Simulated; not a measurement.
Calculated 17O NMR of the central transition for CrPb2O5

Cell: a COD entry, its atoms then relaxed with PBE in this cell.

```cif
data_CrPb2O5
_symmetry_space_group_name_H-M 'C2/m'
_symmetry_Int_Tables_number 12
_cell_length_a 14.0010
_cell_length_b 5.6750
_cell_length_c 7.1370
_cell_angle_alpha 90.000
_cell_angle_beta 115.220
_cell_angle_gamma 90.000
loop_
_atom_site_label
_atom_site_type_symbol
_atom_site_symmetry_multiplicity
_atom_site_Wyckoff_symbol
_atom_site_fract_x
_atom_site_fract_y
_atom_site_fract_z
Cr Cr 4 i 0.1701 0.0000 0.1612
Pb3 Pb 4 i 0.4814 0.0000 0.2314
Pb5 Pb 4 i 0.8555 0.0000 0.3854
O7 O 4 i 0.0919 0.0000 0.9089
O9 O 4 i 0.2949 0.0000 0.1965
O11 O 8 j 0.6488 0.7356 0.2744
O15 O 4 h 0.5000 0.2474 0.5000
```

One atom of each set is listed; the run and its k-mesh use a cell of 16 atoms with edges of 7.55, 7.55, 7.14 Å.

The numbers come from a DFT calculation (PBE, plane waves and PAW, scalar-relativistic, 420 eV cutoff, Γ-centred 4×4×3 k-points, Fermi–Dirac smearing 0.02 eV).

17O has I = 5/2 and Q = -25.58 mb (Pyykkö 2018); at 11.7 T its Larmor frequency is ν₀ = 67.6 MHz. Only the quadrupole interaction is simulated: positions count from each site's isotropic chemical shift, and J coupling is left out, as are shift anisotropy and dipolar coupling, which fast spinning averages.

Task: Give C_Q, η, the quadrupolar product P_Q = |C_Q|(1 + η²/3)^½, the second-order isotropic shift and the breadth of the pattern (fast magic-angle spinning) for each O site.

Result: 

| site | first shell | C_Q (MHz) | η | P_Q (MHz) | δ_QIS (ppm) | breadth (kHz) |
| --- | --- | --- | --- | --- | --- | --- |
| O7 | 1 Cr at 1.66 Å; also 3 Pb at 2.50–3.04 Å | -1.68 | 0.08 | 1.68 | -3.73 | 0.554 |
| O9 | 1 Cr at 1.66 Å; also 3 Pb at 2.51–3.10 Å | -2.33 | 0.23 | 2.35 | -7.27 | 1.11 |
| O11 | 1 Cr at 1.65 Å; also 3 Pb at 2.69–3.05 Å | -1.63 | 0.33 | 1.66 | -3.61 | 0.561 |
| O15 | 4 Pb at 2.30–2.33 Å | -0.600 | 0.84 | 0.666 | -0.584 | 0.0890 |

δ_QIS = −(ν_Q²/30ν₀²)[I(I+1) − 3/4](1 + η²/3) × 10⁶ ppm with ν_Q = 3|C_Q|/[2I(2I−1)]; it falls as 1/B₀² in ppm, and the breadth as 1/B₀ in kHz.

At O9 and O11 V_zz points along its bond to Cr (within 9°) in each case.

Without spin–orbit coupling the gradients at and beside Pb can be off by some per cent, at some sites by more.

The run behind this (16 atoms in its input) took 3.6 min on one thread of Arm Neoverse V1, with a peak memory of 0.73 GiB. The command was `dft run input.yaml --threads 1 --pin off --max-ram 3072MiB --backend cpu --events-out ev --progress --plain --runs-dir out`. The host was shared, and the program was a development build.
